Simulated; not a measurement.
# LiPb: a hydrostatic pressure series

One table from this session's results is given with a row withheld; the runs are named, their logs left out.

Program: an electronic-structure code. Level of theory: DFT PBEsol, scalar-relativistic, plane waves, PAW. These are calculated values, not measurements.

1 further run of the same task is left out (set aside as unsound or not needed).

**The system as given**

Symmetry: Pm-3m, No. 221, cubic system. The conventional cell has a = 3.515 Å, b = 3.515 Å, c = 3.515 Å, α = 90.00°, β = 90.00°, γ = 90.00°. Around Li (site symmetry m-3m) lie 8 Pb at 3.04 Å. Pb (site symmetry m-3m) is surrounded by 8 Li at 3.04 Å.

Coordinates:

```cif
data_structure
_symmetry_space_group_name_H-M 'Pm-3m'
_symmetry_Int_Tables_number 221
_cell_length_a 3.5151
_cell_length_b 3.5151
_cell_length_c 3.5151
_cell_angle_alpha 90.000
_cell_angle_beta 90.000
_cell_angle_gamma 90.000
_cell_volume 43.43
loop_
_atom_site_label
_atom_site_type_symbol
_atom_site_symmetry_multiplicity
_atom_site_Wyckoff_symbol
_atom_site_fract_x
_atom_site_fract_y
_atom_site_fract_z
_atom_site_occupancy
Li1 Li 1 b 0.50000 0.50000 0.50000 1
Pb1 Pb 1 a 0.00000 0.00000 0.00000 1
```

This cell was relaxed beforehand with the same method: volume 21.72 Å³/atom, gap on the mesh none (metal).

The first run:

The input, input.yaml:

```yaml
crystal:
  lattice:
    - [3.5484054758, 0.0, 0.0]
    - [0.0, 3.5484054758, 0.0]
    - [0.0, 0.0, 3.5484054758]
  atoms:
    - { symbol: Li, position: [0.5, 0.5, 0.5] }
    - { symbol: Pb, position: [0.0, 0.0, 0.0] }
basis:
  ecutwfc: 420
kpoints:
  mp_grid: { grid: [12, 12, 12] }
hamiltonian:
  xc: pbesol
scf:
  occupations: { method: gaussian, width: 0.1 }
output:
  forces: true
  stress: true
  eigenvalues: true
relax:
  adjacent_minimum: "off"
  f_tol: 0.008
  max_steps: 50
  cell: { stress_tol: 0.08, p_target: -3.0 }
```

Launch:

```console
dft run input.yaml --threads 1 --pin off --max-ram 2560MiB --backend cpu --events-out ev --progress --plain --runs-dir out
```

Among the steps run: Target pressure -3 GPa; Target pressure 3 GPa; 8 GPa; Target pressure 15 GPa; Relaxing at 30 GPa; Relaxing at 60 GPa.

One of the session's tables, all rows but one given; the rest of the session is left out.

It belongs to the step «Volume, cell and gap against pressure». Lengths are those of the vectors of the cell that was run:

```
P (GPa)  V (Å³/atom)  a (Å)  b (Å)  c (Å)  ΔH (eV/atom)
     -3        24.03  3.636  3.636  3.636        -0.426
      0        21.72  3.515  3.515  3.515         0.000
      3        20.24  3.433  3.433  3.433         0.392
      8        18.56  3.336  3.336  3.336         0.995
     15            ?      ?      ?      ?             ?
     30        15.02  3.109  3.109  3.109         3.249
     60        12.88  2.954  2.954  2.954         5.839
```

Q: Estimate the row for P (GPa) = 15 from the others.

Worked estimate for «V (Å³/atom)». A straight line through the neighbours (8, 18.56) and (30, 15.02) gives 18.56 + (15.02 − 18.56) × (15 − 8) / (30 − 8) = 17.43; a parabola fitted to 4 rows on both sides gives 17.38.

The run gave: V (Å³/atom): 17.00; a (Å): 3.239; b (Å): 3.239; c (Å): 3.239; ΔH (eV/atom): 1.759. In «V (Å³/atom)» the line misses by +0.43 and the parabola by +0.38.

ΔH is E + PV over the energy at zero pressure; a, b and c are the vectors of the computed cell. 

Caveats from the session: Other structures may take over in this range; these runs cannot find them.

Run times: 6 of the runs behind this (inputs of 2 atoms) took 17 to 31 s of wall time each (median 23 s), on one thread of Arm Neoverse N1. The hosts were shared, and the program was a development build.
